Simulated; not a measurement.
# FeNi: Berry curvature against the Fermi level — the program, plane waves and PAW

Space group P4/mmm (No. 123), 2 atoms in the cell of the first input below: a = 2.533 Å, b = 2.533 Å, c = 3.582 Å, α = 90.00°, β = 90.00°, γ = 90.00°.

The structure is a measured one, not always of the ambient phase, taken without relaxation (pressure -3.0 GPa with this functional, without spin–orbit coupling). Functional: PBE.

Spin up, the majority, lies along +z, so the magnetisation points along −z and signs are opposite to those quoted for a magnetisation along +z. Input of the Wannier step:

```yaml
crystal:
  lattice:
    - [2.5329988685, 0.0, 0.0]
    - [0.0, 2.5329988685, 0.0]
    - [0.0, 0.0, 3.5819983999]
  atoms:
    - { symbol: Fe, position: [0.0, 0.0, 0.0], spin: 2.8, spin_axis: [0.0, 0.0, 1.0] }
    - { symbol: Ni, position: [0.5, 0.5, 0.5], spin: 0.76, spin_axis: [0.0, 0.0, 1.0] }
  symmetry: { detect: false, analysis: as_solved }
basis:
  ecutwfc: 420
  ecutrho_ratio: 4
kpoints:
  mp_grid: { grid: [10, 10, 6] }
hamiltonian:
  xc: pbe
scf:
  occupations: { method: gaussian, width: 0.05 }
  lower_state_search: "off"
  n_extra_bands: 52
output:
  forces: true
  stress: true
  eigenvalues: true
  populations: true
  wannier:
    kmesh: [6, 6, 6]
    projections:
      - { site: 0, l: s, shell: 4 }
      - { site: 0, l: p, shell: 4 }
      - { site: 0, l: d, shell: 3 }
      - { site: 1, l: s, shell: 4 }
      - { site: 1, l: p, shell: 4 }
      - { site: 1, l: d, shell: 3 }
    minimise: true
    stability_check: false
    conv_tol: 1.0e-06
    disentanglement:
      window: [4.295, 60.795]
      frozen_window: [8.795, 19.295]
      conv_tol: 1.0e-08
    ahc:
      kmesh: [24, 24, 24]
      sigma_tolerance_s_per_cm: 15.0
      fermi_levels: [17.5955, 17.6955, 17.7955, 17.8955, 17.9955]
magnetization:
  noncollinear: true
  spin_orbit: true
checkpoint:
  read: start.run
  write: ck
  compress: false
  write_wavefunctions: false
  write_every: 100000
```

```bash
dft run input.yaml --threads 8 --pin off --max-ram 15360MiB --backend cpu --events-out ev --progress --plain --runs-dir out
```

start.run is the saved state of an earlier run of the same cell.

Time: 3.3 min on 8 threads of Arm Neoverse V2, on a shared host, peak memory 2.4 GiB.

Task: How large is σ_xy nearest the Fermi level, and how far do rigid shifts from -0.20 to 0.20 eV move it?

Result: -173 S/cm (the program's sign) at -0.002 eV from this run's Fermi level; over the shifts it runs from -324 to -128 S/cm.

| shift (eV) | σ_yz | σ_zx | σ_xy (S/cm) | larger of the sampling and near-crossing errors |
| --- | --- | --- | --- | --- |
| -0.202 | -3 | 6 | -324 | 14 |
| -0.102 | -2 | 3 | -227 | 14 |
| -0.002 | 5 | 2 | -173 | 15 |
| 0.098 | 6 | 5 | -169 | 15 |
| 0.198 | -2 | 0 | -128 | 15 |

Cell spin moment 3.33 μB in this run and 3.26 μB in the scalar-relativistic run on the 14×14×10 mesh. σ changes sign with the magnetisation. Symmetry was switched off, so components that the crystal's symmetry forbids show the noise of the model.

Caveats: coarse Wannier mesh, not compared with a finer one; parallel moments were imposed and no other order was compared; the order found in nature may be another, or none; the ferromagnetic state is metallic at this level, and the k-mesh was not tested.

The anomalous Hall conductivity keeps its sign across the whole window, but its magnitude is much more sensitive to lowering the Fermi level than to raising it. It grows from -173 to -324 S/cm on the hole side and falls only to -128 S/cm on the electron side. The step between -0.002 and 0.098 eV is smaller than the error, so the curve is flat there within its resolution.

The intrinsic response comes from Berry curvature concentrated where spin-orbit coupling opens small gaps between nearly degenerate bands. A shift of the Fermi level changes which of these gaps have only their lower state occupied, and so how far the opposite contributions of the two states cancel. The stronger response on lowering the level probably reflects the approach to the top of the nearly filled majority 3d bands, though a band- and spin-resolved decomposition would be needed to confirm this. Skew scattering and side-jump terms lie outside a Berry-curvature calculation, so the values don't by themselves predict a measured Hall conductivity.
